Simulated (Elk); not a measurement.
Na: Fourier components of the all-electron density

```yaml
crystal:
  lattice:
    - [-1.88829, 1.88829, 2.63728]
    - [1.88829, -1.88829, 2.63728]
    - [1.88829, 1.88829, -2.63728]
  atoms:
    - { symbol: Na, position: [0.00000, 0.00000, 0.00000] }
```

The conventional cell has a = 3.777 Å, b = 3.777 Å, c = 5.275 Å, α = 90.00°, β = 90.00°, γ = 90.00°. Na (atom 1) is surrounded by 12 Na at 3.75 to 3.78 Å.

Structure from Materials Project entry mp-974558 (possibly hypothetical), not relaxed further.

All numbers below come from DFT, PBE, all-electron APW+lo, Dirac cores, scalar-relativistic bands (Elk 11.2.3 with local patches).

Numerical set-up: a Γ-centred 11×11×11 k mesh, Fermi–Dirac smearing of 0.0544 eV, R·Kmax = 8 on the mean sphere radius, lmax = 10, no spin polarisation; Elk's stock basis has no local orbital for empty d or f shells, so empty levels can lie too high; no run of a second program bears this one out, and levels, gaps and moments can depend on Elk's basis and start.

|F| is in electrons for the cell listed above (1 atom), for atoms at rest (no thermal factor, no anomalous dispersion); h k l refer to that cell's reciprocal vectors, one member of each set of equal d and |F|.

Question: List the first reflections with d and |F|.

Answer: 
| h k l | count | d (Å) | sin θ/λ (1/Å) | F modulus (e) |
| --- | --- | --- | --- | --- |
| 0 1 0 | 8 | 3.0706 | 0.163 | 8.80 |
| 1 -1 0 | 4 | 2.6704 | 0.187 | 8.47 |
| 1 1 -1 | 2 | 2.6373 | 0.190 | 8.44 |
| 1 -1 -1 | 4 | 1.8883 | 0.265 | 7.37 |
| 2 0 -1 | 8 | 1.8765 | 0.266 | 7.35 |
| 1 -2 0 | 16 | 1.6085 | 0.311 | 6.69 |
| 2 1 -2 | 8 | 1.5939 | 0.314 | 6.65 |
| 2 0 -2 | 8 | 1.5353 | 0.326 | 6.48 |
| 2 -2 0 | 4 | 1.3352 | 0.374 | 5.79 |
| 2 2 -2 | 2 | 1.3186 | 0.379 | 5.73 |
| 1 -2 2 | 8 | 1.2245 | 0.408 | 5.34 |
| 2 1 -3 | 16 | 1.2180 | 0.411 | 5.32 |
| 1 -1 2 | 8 | 1.1943 | 0.419 | 5.21 |
| 1 -3 1 | 8 | 1.1912 | 0.420 | 5.20 |
| 1 3 -2 | 8 | 1.1823 | 0.423 | 5.16 |
| 0 2 1 | 16 | 1.0879 | 0.460 | 4.73 |
| 3 1 -1 | 8 | 1.0811 | 0.462 | 4.69 |
| 2 -3 1 | 16 | 1.0274 | 0.487 | 4.43 |
| 3 0 -3 | 8 | 1.0235 | 0.488 | 4.41 |
| 2 3 -2 | 8 | 1.0160 | 0.492 | 4.37 |

Question: What is F(000)?

Answer: The number of electrons in the cell, 11.

The Elk run behind this needed 58 s of wall time on one thread (processor not recorded). The command was `OMP_NUM_THREADS=1 elk`.
